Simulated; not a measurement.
SrNbO3 under changes of volume

One of the cells (13.481 Å³/atom); the others are scaled copies at fixed shape and fractional positions:

```
Nb Sr O
1.0
     4.06969    0.00000    0.00000
     0.00000    4.06969    0.00000
     0.00000    0.00000    4.06969
Nb Sr O
1 1 3
Direct
  0.00000 0.00000 0.00000
  0.50000 0.50000 0.50000
  0.50000 0.00000 0.00000
  0.00000 0.00000 0.50000
  0.00000 0.50000 0.00000
```

The cell comes from a database or a generator and needn't be the stable form of this composition.

* Program: an electronic-structure code
* Functional: PBEsol
* Potentials or basis: all-electron LAPW, scalar-relativistic
* Cutoff: 377 eV (chosen from the basis error)
* Basis error allowed: 0.001 eV/atom
* k mesh: 7 × 7 × 7
* Occupations: fermi-dirac, width 0.05 eV
* Spin: no spin polarisation

```tsv
volume (Å³/atom)	energy over the lowest point (meV/atom)	pressure (GPa)
12.672	?	?
12.942	0.00	0.3
13.211	2.69	-3.4
13.481	11.34	-6.8
13.750	25.33	-9.8
14.020	44.08	-12.4
14.290	67.08	-14.8
```

**Question.** What does the run at 12.672 Å³/atom give?

**Answer.** Energy over the lowest point 3.99 meV/atom; pressure 4.5 GPa.

Worked out: A Birch-Murnaghan fit of order 3 (a polynomial in V^(-2/3)) to the other rows has its minimum at 12.96 Å³/atom with B0 = V·E''(V) = 190 GPa and B' = 4.6. It gives 4.05 meV/atom at 12.672 Å³/atom, against the run's 3.99, and -dE/dV = 4.6 GPa, against 4.5.

Energies are extrapolated to zero smearing.

Caveats: an odd number of electrons without spin polarisation forces a metal; a magnetic or distorted state may lie lower.

Run times: 7 timed runs behind this (PBEsol single point; inputs of 5 atoms) needed 4 to 6.2 s of wall time each (median 4.6 s), on 4 threads of Intel Xeon 6975P-C (Granite Rapids). Launch command: `dft run input.yaml --threads 4 --pin off --max-ram 12288MiB --backend cpu --events-out ev --progress --plain --runs-dir out`. The hosts were shared with other jobs. The program was a development build.
